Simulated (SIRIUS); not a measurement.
YSb:

```
Sb Y
1.0
     0.00000    3.09500    3.09500
     3.09500    0.00000    3.09500
     3.09500    3.09500    0.00000
Sb Y
1 1
Direct
  0.00000 0.00000 0.00000
  0.50000 0.50000 0.50000
```

```yaml
Program: SIRIUS 7.12.0
Task: single point
Functional: PBEsol
Potentials_or_basis: PseudoDojo 0.4.1 PBEsol standard (scalar relativistic)
Cutoff: 1102 eV
Density_cutoff: 4408 eV
k_mesh: 8 × 8 × 8
Occupations: fermi-dirac, width 0.05 eV
Spin: no spin polarisation
```

On this cell: pressure -2.2 GPa; largest force zero by symmetry; band gap on the k mesh none (metal or under the smearing width).

The same run follows on a disturbed copy (atoms moved at random, drawn with an rms of 0.05 Å):

```
Sb Y
1.0
     0.00000    3.09500    3.09500
     3.09500    0.00000    3.09500
     3.09500    3.09500    0.00000
Sb Y
1 1
Direct
  0.99456 0.00094 0.99519
  0.50423 0.49907 0.50558
```

**Question.** What changes?

**Answer.** The energy (extrapolated to zero smearing) moves by +6.1 meV/atom; pressure -2.1 GPa; largest force 0.338 eV/Å; band gap on the k mesh none (metal or under the smearing width).

Forces on the atoms (eV/Å):
```
Sb   0.123  0.294  0.113
Y   -0.123 -0.294 -0.113
```

Stress tensor (GPa, compression positive):
```
-2.13 -0.05 -0.02
-0.05 -1.90 -0.04
-0.02 -0.04 -2.14
```

Time and hardware: of two timed runs behind this (PBEsol single point; inputs of 2 atoms), the shorter took 47 s of wall time and the longer 3.8 min, on 1 to 4 threads of Intel Xeon Platinum 8259CL (Skylake/Cascade Lake) or Intel Xeon Platinum 8488C (Sapphire Rapids). The hosts were shared with other jobs, which can slow a run.
